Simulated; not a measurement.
Crystal: CoH.

```
Co H
1.0
     0.00000    1.84296    1.84296
     1.84296    0.00000    1.84296
     1.84296    1.84296    0.00000
Co H
1 1
Direct
  0.00000 0.00000 0.00000
  0.50000 0.50000 0.50000
```

The cell comes from a database or a generator and needn't be the stable form of this composition.

* Program: an electronic-structure code
* Task: relaxation of cell and atoms
* Functional: r2SCAN
* Potentials or basis: built-in PAW
* Cutoff: 500 eV (not typed: the program's choice for these potentials)
* k mesh: 12 × 12 × 12
* Occupations: fermi-dirac, width 0.05 eV
* Spin: collinear spin, ferromagnetic start
* Starting moments: [2.0, 0.0] μB
* Hubbard terms: Co d U = 3 eV

At the start: volume 6.26 Å³/atom.

Question: How do energy, volume and symmetry change on relaxing?

Answer: It ends after 9 steps and the volume is 7.43 Å³/atom (+18.7 %); space group Fm-3m (No. 225, to 0.05 Å); moment 1.97 μB per cell.

Step by step:
```csv
step,energy change (eV),largest force (eV/Å),volume (Å³)
1,0.0000,0.0000,12.52
2,-0.1703,0.0000,13.73
3,-0.2082,0.0000,14.59
4,-0.2098,0.0000,14.80
5,-0.2098,0.0000,14.84
6,-0.2142,0.0000,14.84
7,-0.2142,0.0000,14.87
8,-0.2142,0.0000,14.87
9,-0.2142,0.0000,14.87
```

Final structure:
```
Co H
1.0
     0.00000    1.95158    1.95158
     1.95158    0.00000    1.95158
     1.95158    1.95158    0.00000
Co H
1 1
Direct
  0.00000 0.00000 0.00000
  0.50000 0.50000 0.50000
```

Caveat: the magnetic or orbital state may not be the lowest; the volume moved by over 15 %; the plane-wave basis is chosen anew once the cell has moved, so the energies of steps on either side of that aren't comparable; the PAW data sets come from PBE, with cores solved anew for the run's functional, which leaves a small shift of forces and pressure; the U is typed as a test and isn't derived for this compound.

Cost: the r2SCAN+U cell relaxation behind this (2 atoms in its input) took 51 s on 2 threads of Arm Neoverse V1, with a peak memory of 0.56 GiB. Launch command: `dft run input.yaml --threads 2 --pin off --max-ram 5632MiB --backend cpu --events-out ev --progress --plain --runs-dir out`. The host was shared, so the time is rough. The program was a development build.
